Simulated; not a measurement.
# A family in space group P6_3/mmc

The calculation used DFT, PBE, all-electron LAPW, scalar-relativistic.

All cells have space group P6_3/mmc and are held fixed (conventional cell and sites). Prototypes and MP cells are computed structures that needn't be known or stable phases of these compounds. Gaps are the smallest over the k mesh and a high-symmetry path; Bader charges come from PAW runs of the same cells. Open d or f shells run without spin or U come out metallic where the real compound may not be. Semilocal functionals give too small gaps and can close them; gaps under 0.4 eV may also close off the mesh. Rows with a moment start ferromagnetic; other orders may lie lower, and can open a gap.

Spin–orbit coupling is left out, though it moves levels of the heavy atoms by tenths of an eV or more.

CoTe: a = 3.89 Å, b = 3.89 Å, c = 5.36 Å, α = 90.00°, β = 90.00°, γ = 120.00°; Co 2a (0.000 0.000 0.000), Te 2c (0.333 0.667 0.250); 11×11×7 mesh, smearing 0.05 eV, COD 9008887, reported, may be off
NiTe: a = 3.96 Å, b = 3.96 Å, c = 5.35 Å, α = 90.00°, β = 90.00°, γ = 120.00°; Ni 2a (0.000 0.000 0.000), Te 2c (0.333 0.667 0.250); 12×12×8 mesh, smearing 0.08 eV, COD 9008906, reported
ScTe: a = 4.12 Å, b = 4.12 Å, c = 6.74 Å, α = 90.00°, β = 90.00°, γ = 120.00°; Sc 2a (0.000 0.000 0.000), Te 2c (0.333 0.667 0.250); 10×10×6 mesh, smearing 0.05 eV, COD 9008917, reported, may be off

| compound | P (GPa) | gap (eV) | cell moment (μB) | Bader charges (e) |
| --- | --- | --- | --- | --- |
| NiTe | 2.9 | none | 0.0 | Ni +0.02, Te -0.02 |
| ScTe | 3.0 | none | unpolarised run | Sc +1.37, Te -1.37 |

Problem. Predict the row of CoTe (spin-polarised from parallel starts).

Solution. P (GPa): 0.2, gap (eV): none, cell moment (μB): 0.0, Bader charges (e): Co +0.05, Te -0.05.

Time and hardware: 6 timed runs behind this (inputs of 4 atoms) took 41 s to 3 min of wall time each (median 54 s), on one thread (processor not recorded). The program was a development build.
